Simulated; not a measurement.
Runs of the program on MnAu. It takes space group P4/mmm (No. 123, tetragonal). Conventional cell: a = 3.189 Å, b = 3.189 Å, c = 3.310 Å, α = 90.00°, β = 90.00°, γ = 90.00°. Around Au (site symmetry 4/mmm) lie 8 Mn at 2.80 Å and 4 Au at 3.19 Å. Mn (site symmetry 4/mmm) has 8 Au at 2.80 Å and 4 Mn at 3.19 Å as nearest neighbours. The cell comes from a database or a generator and needn't be the stable form of this composition.

```tsv
level	U	gap on the mesh (eV)	pressure (GPa)	moment (μB)
PBEsol+U	Au d U = 4 eV, Mn d U = 4 eV	none	(a)	4.68
PBEsol+U	Au d U = 8 eV, Mn d U = 8 eV	none	12.1	4.88
PBEsol	-	none	-7.8	4.11
PBEsol+U	Au d U = 2 eV, Mn d U = 2 eV	none	(b)	4.44
PBEsol+U	Au d U = 6 eV, Mn d U = 6 eV	none	(c)	4.79
```

Alike in all rows: task density of states; potentials or basis all-electron LAPW, scalar-relativistic; spin collinear, ferromagnetic start; cell as given; k mesh 8 × 8 × 8; cutoff (eV) 248; smearing fermi-dirac 0.05 eV; basis error allowed 0.001 eV/atom.

Task: Estimate the missing entries.

Result: (a) 4.1; (b) -1.6; (c) 8.4.

Caveats: the magnetic state may not be the lowest (some runs); U is the effective U less J, on atomic orbitals that reach past the spheres (some runs); the U is typed as a test and isn't derived for this compound (some runs).

A k mesh can miss the band edges, and the runs leave out spin-orbit coupling on Au.

A gap of «none» marks a metal or a gap under the smearing width.

Time and hardware: 5 timed runs behind this (inputs of 2 atoms) took 31 to 45 s of wall time each (median 41 s), on 2 threads of Arm Neoverse V2. Launch command: `dft run input.yaml --threads 2 --pin off --max-ram 6144MiB --backend cpu --events-out ev --progress --plain --runs-dir out`. The hosts were shared with other jobs. The program was a development build.
